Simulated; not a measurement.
**TaInS2: energy from the work of forces and stress**

```
Ta In S
1.0
     3.31575    0.00000    0.00000
    -1.65788    2.87152    0.00000
     0.00000    0.00000    8.83041
Ta In S
1 1 2
Direct
  0.00000 0.00000 0.50000
  0.66667 0.33333 0.00000
  0.66667 0.33333 0.67589
  0.66667 0.33333 0.32411
```

The calculation used an electronic-structure code, DFT PBE, scalar-relativistic, plane waves, PAW.

Cutoff 420 eV; k points 15×15×6 on the computed 4-atom cell (Γ-centred); Gaussian smearing, width 0.10 eV; no spin polarisation.

At the start the stress (GPa, compression positive, xx yy zz yz xz xy) is 1.33 1.33 2.20 0.00 0.00 0.00 and the forces (eV/Å) are Ta1 (0.00, 0.00, 0.00); In2 (0.00, 0.00, 0.00); S3 (0.00, 0.00, 0.15); S4 (0.00, 0.00, -0.15). Each variant moves atoms by u and then strains the cell by ε, so an atom ends at (r + u)(1 + ε); shears are tensor components, each standing twice in ε. The starting volume is 84.08 Å³.

Variant 1: strain (xx yy zz yz xz xy, %) -0.18 -0.18 2.82 0.00 0.00 0.00, moves (Å) S3 (0.000, 0.000, 0.212); S4 (0.000, 0.000, -0.212). There the stress is -4.97 -4.97 -16.12 0.00 0.00 0.00 GPa and the forces (eV/Å) are Ta1 (0.00, 0.00, 0.00); In2 (0.00, 0.00, 0.00); S3 (0.00, 0.00, -3.04); S4 (0.00, 0.00, 3.04).

Variant 2: strain (xx yy zz yz xz xy, %) 0.77 0.77 -0.73 0.00 0.00 0.00, moves (Å) S3 (0.000, 0.000, -0.085); S4 (0.000, 0.000, 0.085). There the stress is 3.83 3.83 9.29 0.00 0.00 0.00 GPa and the forces (eV/Å) are Ta1 (0.00, 0.00, 0.00); In2 (0.00, 0.00, 0.00); S3 (0.00, 0.00, 1.69); S4 (0.00, 0.00, -1.69).

Variant 3: strain (xx yy zz yz xz xy, %) 1.06 1.06 -0.44 0.00 0.00 0.00, moves (Å) S3 (0.000, 0.000, 0.212); S4 (0.000, 0.000, -0.212). There the stress is -6.71 -6.71 -9.78 0.00 0.00 0.00 GPa and the forces (eV/Å) are Ta1 (0.00, 0.00, 0.00); In2 (0.00, 0.00, 0.00); S3 (0.00, 0.00, -2.90); S4 (0.00, 0.00, 2.90).

Variant 4: strain (xx yy zz yz xz xy, %) -0.01 -0.01 -6.01 0.00 0.00 0.00, moves (Å) S3 (0.000, 0.000, 0.212); S4 (0.000, 0.000, -0.212). There the stress is -3.19 -3.19 5.56 0.00 0.00 0.00 GPa and the forces (eV/Å) are Ta1 (0.00, 0.00, 0.00); In2 (0.00, 0.00, 0.00); S3 (0.00, 0.00, -2.38); S4 (0.00, 0.00, 2.38).

Problem. Estimate each change of free energy from forces and stresses by the trapezoid rule along the path (r + tu)(1 + tε), t from 0 to 1, and compare with the computed change.

Solution. The derivative of the energy along the path is −F·u(1 + tε) for the atoms and −V σ(1 + tε)⁻¹ : ε for the cell, with F, σ and V taken at t (σ positive in compression; 1 eV/Å³ = 160.2 GPa). Averaging t = 0 and t = 1 gives, in meV per atom:
```
variant work on atoms work on cell sum computed
      1          157.7          24.7  182.4     200.7
      2           38.6           0.4   39.0      37.9
      3          145.2           5.3  150.5     164.0
      4          110.9          30.6  141.4     129.6
```

The rule is exact for a quadratic energy surface and overshoots a term ct³ by c/2, so the difference between the last two columns measures the net anharmonic part along the path (terms of opposite sign can cancel, and the finite basis adds a little): 3 to 9 % here.

Spin–orbit coupling is left out, which can shift energies with elements as heavy as these.

Timing: 5 timed runs behind this (PBE single point; inputs of 4 atoms) took 28 to 39 s of wall time each (median 36 s), on one thread (processor not recorded). The program was a development build.
